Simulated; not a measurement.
The cell comes from COD entry 2311073, which wasn't checked; take it as a given geometry.

Below is the log of a run of the program.

```
hamiltonian.pseudopotentials.datasets: crystal makes datasets for this crystal and solves the spheres of its atoms anew in each pass: cutoff 540.0 eV, the density's 2160.0 eV; for an error of 0.50 meV an atom under PBE, 2.0 meV for the cell; an energy difference from a run of another recipe may be off by several times the error for the cell, under r2SCAN by more, where some 0.1 meV an atom stays at smaller errors; F in spheres of 0.831 Å, 7 of its electrons in bands; Ta in spheres of 1.117 Å, 27 of its electrons in bands
band count auto-derived: 30 (N_el = 48.0; filled up to band 24; 29 by the electrons, moments and atoms)
Ta: output.efg is read without spin–orbit coupling, which moves field gradients at and beside such atoms by some per cent and up to a factor of two; PAW files take it under magnetization.noncollinear and magnetization.spin_orbit
Engine: dft
Pseudopotentials: kind: all_electron
Pseudopotential: Ta, paw, valence charge 27, recommended cutoff 540 eV (normal), Koelling and Harmon's equation, gaussian nucleus
Pseudopotential: F, paw, valence charge 7, recommended cutoff 540 eV (normal), Koelling and Harmon's equation, gaussian nucleus
Functional definition: PBE
  parameter kappa = 0.804
  parameter beta = 0.06672455060314922
  exchange = pbe_x(kappa = kappa, mu = beta*pi^2/3)
  correlation = pbe_c(beta = beta)
Crystal: 4 atoms, lattice volume = 59.374 Å³
Basis set: ecut = 540 eV, 1743 PW (Γ), exchange–correlation on 60×60×60 points (8 copies of the dense FFT grid, shifted against one another)
Bands: 30, of which v1, the nominal top of the filled ones, is band 24 counted from 1 (23 counted from 0)
Symmetry: 48 space group operations
Space group: Pm-3m (ITA 221), of the structure as read, at distance tolerance 3.9e-5 Å
k-points: 20 of 343
Non-local potential: Ta, projectors of the file, l = 0: 2, l = 1: 2, l = 2: 1, l = 3: 2
Non-local potential: F, projectors of the file, l = 0: 1, l = 1: 2
PAW form: soft (Blöchl's): semilocal exchange-correlation on the pseudo side does not see the compensation charge
PAW one-centre angular grid: Ta, 590 points (default); XC on its mesh's 1755 points in the sphere
PAW one-centre angular grid: F, 110 points (default); XC on its mesh's 1867 points in the sphere
Initial density: superposition of atomic densities (neutral atoms: chi_scale 0, normalization atom)
Initial wavefunctions: pseudopotential atomic-orbital guess
Functional: x = pbe(κ = 0.804, μ = 0.2195149727645171), c = pbe(β = 0.06672455060314922)
iter 1 solved again at ethr=1.48e-2 eV; its pass at ethr=1.00e-1 eV (dr2=7.09e0 eV) is discarded
SCF iter   1: F=—  HF=-432727.891077 eV  |F-HF|=—  |Δ(HF+E_count)|=         —  Δρ=1.23e-1  dr2=7.04e0  ethr=1.48e-2  ⟨swp⟩=2.3  Hψ=2947  notcnv=0
preconditioner: auto → LDOS  [metal: Δε(μ)=0.045 eV  Ē_g=22.799 eV  σ=0.030 eV  W_gap=0.33  n_scr=18 (ndim 8)  ℏωp=32.7 eV  f_vac=0.254  D(μ)=4.25/eV (n_scr^D=32)  β→1.0]
SCF iter   2: F=—  HF=-432725.874366 eV  |F-HF|=—  |Δ(HF+E_count)|=    2.02e0  Δρ=5.12e-2  dr2=8.97e-1  ethr=1.47e-2  ⟨swp⟩=3.8  Hψ=1545  notcnv=0  defer=4
SCF iter   3: F=—  HF=-432725.924810 eV  |F-HF|=—  |Δ(HF+E_count)|=   5.04e-2  Δρ=2.58e-2  dr2=3.57e-1  ethr=1.87e-3  ⟨swp⟩=4.0  Hψ=1627  notcnv=0  defer=5
SCF iter   4: F=—  HF=-432725.917400 eV  |F-HF|=—  |Δ(HF+E_count)|=   7.41e-3  Δρ=1.55e-2  dr2=1.66e-1  ethr=7.44e-4  ⟨swp⟩=3.4  Hψ=1506  notcnv=0  defer=4
SCF iter   5: F=—  HF=-432725.872011 eV  |F-HF|=—  |Δ(HF+E_count)|=   4.54e-2  Δρ=5.53e-3  dr2=2.48e-2  ethr=3.45e-4  ⟨swp⟩=3.7  Hψ=1404  notcnv=0  defer=5
iter 6 solved again at ethr=4.78e-7 eV; its pass at ethr=5.17e-5 eV (dr2=2.29e-4 eV) is discarded
SCF iter   6: F=—  HF=-432725.873540 eV  |F-HF|=—  |Δ(HF+E_count)|=   1.53e-3  Δρ=8.08e-4  dr2=2.05e-4  ethr=4.78e-7  ⟨swp⟩=3.1  Hψ=3115  notcnv=0
eigensolver tolerance schedule: the retry pair's looser diagonalisation over-reported the residual by 0.12 of it (diagonalisation noise at 0.12 of the residual, at the tolerance the schedule requests for it); recorded, not acted on — ethr = c·dr2/N_el stays at c = 1.0e-1
SCF iter   7: F=—  HF=-432725.873902 eV  |F-HF|=—  |Δ(HF+E_count)|=   3.63e-4  Δρ=1.28e-4  dr2=6.74e-6  ethr=4.28e-7  ⟨swp⟩=3.1  Hψ=1437  notcnv=0
SCF iter   8: F=—  HF=-432725.872557 eV  |F-HF|=—  |Δ(HF+E_count)|=   1.34e-3  Δρ=4.22e-5  dr2=7.00e-7  ethr=1.40e-8  ⟨swp⟩=3.6  Hψ=1625  notcnv=0
SCF iter   9: F=-432725.872559 eV  HF=-432725.872559 eV  |F-HF|=3.08e-8  |Δ(HF+E_count)|=   1.10e-6  Δρ=6.59e-6  dr2=4.07e-8  ethr=1.46e-9  ⟨swp⟩=3.4  Hψ=1321  notcnv=0
SCF 1 converged in 9 iterations: F = -432725.872561 eV  dr2 = 4.07e-8
  Residual-converged pass: ⟨swp⟩=4.0  Hψ=1503  notcnv=0  max |occ|·‖R‖ = 6.5e-6 eV (tolerance 6.7e-6 eV)  dr2=4.04e-8  dr2_onsite=3.12e-8  max |Δocc| = 7.7e-10
  greatest PAW one-centre occupation: 0.995 electrons in one spin orbital (limit 2), on the Ta atom at site 0 (counted from 0), in its partial waves of l = 3
NSCF: frozen V_eff on 57 k-points
SCF converged after 9 iterations
Free energy (F): -432725.872561 eV
Harris-Foulkes:  -432725.872561 eV  (|F-HF|=3.08e-8)
Internal energy: -432725.856922 eV  (E = F + TS)
E sigma→0 (E₀):  -432725.864741 eV
Entropy (-TS):   -0.015638 eV (-3.910 meV/atom)
Past the cutoff: the bands carry plane waves up to 1.75 times it, of which those up to 1.5 times it add -0.000218 eV an atom, each by itself; the spheres take 0.000217 eV an atom off the energy for waves past 1.75 times it
By the cutoff:   a pressure is off by up to 0.007 GPa (1.2 times the spheres' own share and the shells' term, over an atom's volume, and 0.004 GPa: a bound that held against runs at twice the plane waves)
Past the cutoffs: a stress includes 0.0018 GPa for waves and charges beyond them, in addition to the slope of what the spheres take
In the spheres:  the bands' charges fall short by 7.2e-8 e at most (sound up to 1e-3)
Fermi energy:    12.151324 eV
--- Per-component energies (eV) ---
  The terms above E_closure are by the made datasets' own strengths, without shells solved beside the bands.
--- Forces (eV/Å), atoms counted from 1 ---
  atom   1  Ta    -0.00000000    -0.00000000    -0.00000000
  atom   2  F      0.00000000    -0.00000000     0.00000000
  atom   3  F      0.00000000    -0.00000000     0.00000000
  atom   4  F      0.00000000    -0.00000000     0.00000000
  max |Σ_I F_I| component: 3.08e-29 eV/Å
--- Stress (GPa, compression-positive) ---
       25.692241       0.000000       0.000000
        0.000000      25.692241       0.000000
        0.000000       0.000000      25.692241
  P = ⅓ Tr σ = 25.6922 GPa (256.922 kbar)
--- PAW observables at the nuclei: V_zz in 10²¹ V/m², potentials from the cell's mean, atoms counted from 1 ---
  atom   1  Ta V_zz =    -0.000000   η = 0.0000   by run symmetry: forbidden
            electrostatic potential = -14486.001242 V   contact ρ = 8150477.911639 e/Å³
  atom   2  F  V_zz =    +6.984689   η = 0.0000   by run symmetry: allowed
            electrostatic potential = -737.543675 V   contact ρ = 3127.518162 e/Å³
  atom   3  F  V_zz =    +6.984689   η = 0.0000   by run symmetry: allowed
            electrostatic potential = -737.543675 V   contact ρ = 3127.518162 e/Å³
  atom   4  F  V_zz =    +6.984689   η = 0.0000   by run symmetry: allowed
            electrostatic potential = -737.543675 V   contact ρ = 3127.518162 e/Å³
--- Band table (eV; the first three rows and the last of 20) ---
  k-point 0: bands = ["-58.0227", "-24.8865", "-24.8865", "-24.8865", "-16.9664", "-16.6606", "-16.6606", "-9.7336", "-9.7336", "-9.7336", "-9.6553", "-9.6553", "-9.6553", "-9.5966", "1.9609", "1.9609", "1.9609", "2.8732", "2.8732", "2.8732", "2.9464", "2.9464", "2.9464", "10.9119", "10.9119", "10.9119", "11.6313", "14.7786"]
  k-point 1: bands = ["-58.0224", "-24.9637", "-24.8853", "-24.8853", "-16.9099", "-16.6594", "-16.4991", "-9.7330", "-9.7330", "-9.7191", "-9.6554", "-9.6544", "-9.6544", "-9.5967", "1.5933", "1.9683", "1.9683", "2.6318", "2.7597", "2.7597", "2.8472", "2.9290", "2.9290", "10.9281", "11.2107", "11.2107", "11.9391", "14.8035"]
  k-point 2: bands = ["-58.0217", "-25.1280", "-24.8828", "-24.8828", "-16.8697", "-16.6566", "-16.0414", "-9.7318", "-9.7318", "-9.6796", "-9.6556", "-9.6522", "-9.6522", "-9.5968", "0.4999", "1.9934", "1.9934", "2.3373", "2.4804", "2.4804", "2.7895", "2.9281", "2.9281", "10.9650", "11.8838", "11.8838", "12.7250", "14.8571"]
  k-point 19: bands = ["-58.0181", "-25.2391", "-25.2386", "-25.2386", "-15.6432", "-15.6268", "-15.6268", "-9.6461", "-9.6461", "-9.6460", "-9.6310", "-9.6305", "-9.6305", "-9.5976", "-0.3850", "-0.3850", "-0.3461", "0.8286", "0.8481", "0.8481", "3.4687", "3.4687", "3.4860", "13.7345", "13.7792", "13.7792", "15.9393", "18.4735"]
```

The cell and starting positions:

```
CELL_PARAMETERS angstrom
3.90120 0.00000 0.00000
0.00000 3.90120 0.00000
0.00000 0.00000 3.90120
ATOMIC_POSITIONS crystal
Ta 0.00000 0.00000 0.00000
F 0.50000 0.00000 0.00000
F 0.00000 0.50000 0.00000
F 0.00000 0.00000 0.50000
```

Parts of the input that the log doesn't repeat:

```yaml
  band_path:
    path:
      - [0.0, 0.0, 0.0]
      - [0.0, 0.5, 0.0]
      - [0.5, 0.5, 0.0]
      - [0.0, 0.0, 0.0]
      - [0.5, 0.5, 0.5]
      - [0.0, 0.5, 0.0]
      - [0.5, 0.5, 0.5]
      - [0.5, 0.5, 0.0]
    npoints: 8
output:
  forces: true
  stress: true
  eigenvalues: true
  efg: { contact_densities: true }
```

Write the input that produced this log.


```yaml
crystal:
  lattice:
    - [3.9012, 0.0, 0.0]
    - [0.0, 3.9012, 0.0]
    - [0.0, 0.0, 3.9012]
  atoms:
    - { symbol: Ta, position: [0.0, 0.0, 0.0] }
    - { symbol: F, position: [0.5, 0.0, 0.0] }
    - { symbol: F, position: [0.0, 0.5, 0.0] }
    - { symbol: F, position: [0.0, 0.0, 0.5] }
kpoints:
  mp_grid: { grid: [7, 7, 7] }
  band_path:
    path:
      - [0.0, 0.0, 0.0]
      - [0.0, 0.5, 0.0]
      - [0.5, 0.5, 0.0]
      - [0.0, 0.0, 0.0]
      - [0.5, 0.5, 0.5]
      - [0.0, 0.5, 0.0]
      - [0.5, 0.5, 0.5]
      - [0.5, 0.5, 0.0]
    npoints: 8
scf:
  occupations: { method: fermi_dirac, width: 0.03 }
hamiltonian:
  xc: pbe
  pseudopotentials: { kind: all_electron, datasets: crystal }
output:
  forces: true
  stress: true
  eigenvalues: true
  efg: { contact_densities: true }
```
This is the input that was run; digits and keys that the log doesn't show could differ in an equivalent one.

Time and hardware: the run behind this (4 atoms in its input) needed 34 s on one thread of Arm Neoverse V1, with a peak memory of 0.74 GiB. Command: `dft run input.yaml --threads 1 --pin off --max-ram 4096MiB --backend cpu --events-out ev --progress --plain --runs-dir out`. The host was shared, and the program was a development build.
